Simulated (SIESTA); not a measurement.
Crystal: TiAu.

```
Au Ti
1.0
     2.98648    0.00000    0.00000
    -1.49324    2.58636    0.00000
     0.00000    0.00000    4.55402
Au Ti
1 1
Direct
  0.33333 0.66667 0.50000
  0.00000 0.00000 0.00000
```

Measurements of this composition are mostly on another form, of space group No. 51.

| Item | Value |
| --- | --- |
| Program | SIESTA 5.4.2 |
| Task | single point |
| Functional | PBE |
| Potentials or basis | PseudoDojo 0.4 standard (PBE files) |
| Basis | DZP (energy shift 0.003 Ry; two zetas on semicore shells) |
| Grid cutoff | 800 Ry |
| Energy shift | 0.003 Ry |
| k mesh | 10 × 10 × 6 |
| Occupations | fermi-dirac, width 0.05 eV |
| Spin | no spin polarisation |

On this cell: pressure -0.9 GPa; largest force under 0.003 eV/Å; band gap on the k mesh none (metal or under the smearing width).

The same run follows on a disturbed copy (atoms moved at random, drawn with an rms of 0.05 Å):

```xyz
2
Lattice="2.9865 0.0000 0.0000 -1.4932 2.5864 0.0000 0.0000 0.0000 4.5540" Properties=species:S:1:pos:R:3 pbc="T T T"
Au   -0.0238    1.6998    2.2946
Ti    0.0233    0.0347   -0.0276
```

Task: What changes?

Result: The energy (extrapolated to zero smearing) moves by +6.6 meV/atom; pressure -0.6 GPa; largest force 0.340 eV/Å; band gap on the k mesh none (metal or under the smearing width).

Forces in eV/Å, atoms in the order of the input:
```
Au   0.090  0.133 -0.300
Ti  -0.089 -0.133  0.299
```

Stress tensor (GPa, compression positive):
```
-2.15 -0.77 -0.08
-0.77 -0.26 -0.13
-0.08 -0.13  0.55
```

Caveats: short orbitals over semicore shells can move pressures by several GPa; the basis of atomic orbitals isn't converged, which shifts pressures, moduli and gaps.

Time and hardware: two timed runs behind this (PBE single point; inputs of 2 atoms) took 80 s of wall time each, on one thread of Arm Neoverse V1. Launch command: `siesta TiAu.fdf > TiAu.out 2>&1`. The hosts were shared with other jobs, which can slow a run.
